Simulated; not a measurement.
Pt in its lowest state found on the top face of a (001) slab of Mg (P6_3/mmc (No. 194)), 4 planes, outer planes Mg (top) and Mg (bottom); 1 a cell of 8.80 Å², its atoms last:

```
CELL_PARAMETERS angstrom
3.18820 0.00000 0.00000
-1.59410 2.76106 0.00000
0.00000 0.00000 26.66270
ATOMIC_POSITIONS crystal
Mg 0.66667 0.33333 0.31880
Mg 0.33333 0.66667 0.41460
Mg 0.67183 0.34366 0.50952
Mg 0.33993 0.67986 0.60809
Pt 0.67412 0.34825 0.67607
```

The calculation used DFT PBEsol, scalar-relativistic, plane waves, PAW. Settings: cutoff 420 eV, Γ-centred mesh 9×9×1 on the computed 5-atom cell, Gaussian smearing of 0.10 eV; no spin polarisation. A dipole correction removes the field between periodic images along c.

The clean top face has a work function of 3.85 eV. Adsorption changes the slab's dipole along +c by Δp = -0.0577 e·Å a cell (-0.28 D an adsorbate).

Q: What change of work function does the Helmholtz equation give?

A: A sheet of dipoles makes a step in an electron's potential energy of −e·Δp/(ε0·A), and e/ε0 = 180.95 eV·Å for Δp in e·Å: −180.95 × (-0.0577)/8.80 = +1.19 eV. This is the change of φ(top) − φ(bottom). If the bottom face is unmoved, φ(top) becomes 5.04 eV.

Q: How does that compare with the calculation?

A: φ(top) changes by +1.07 eV and φ(bottom) by -0.12 eV, so their difference changes by +1.19 eV. The slab is thin enough for the adsorbate to shift the Fermi level against the bottom face too.

Q: What does the sign say about the electrons?

A: The change of dipole points into the surface (negative end outward), so the work function rises. Electrons gather on the vacuum side. Δp also holds the adsorbate's own dipole and the moves of the surface atoms, so it isn't a charge transfer alone.

Spin-orbit coupling is left out, which matters for the bands of heavy elements.

Wall times, where recorded: PBEsol cell relaxation (2 atoms), 2.3 s on 4 threads of AMD EPYC 9R45 (Zen 5); PBEsol relaxation (4 runs, 4 to 5 atoms), 11 s to 2.7 min each on one thread (processor not recorded); PBEsol single point, 7.2 min on one thread (processor not recorded). The times give a sense of scale, and aren't a controlled comparison. Some hosts were shared, and the program was a development build.
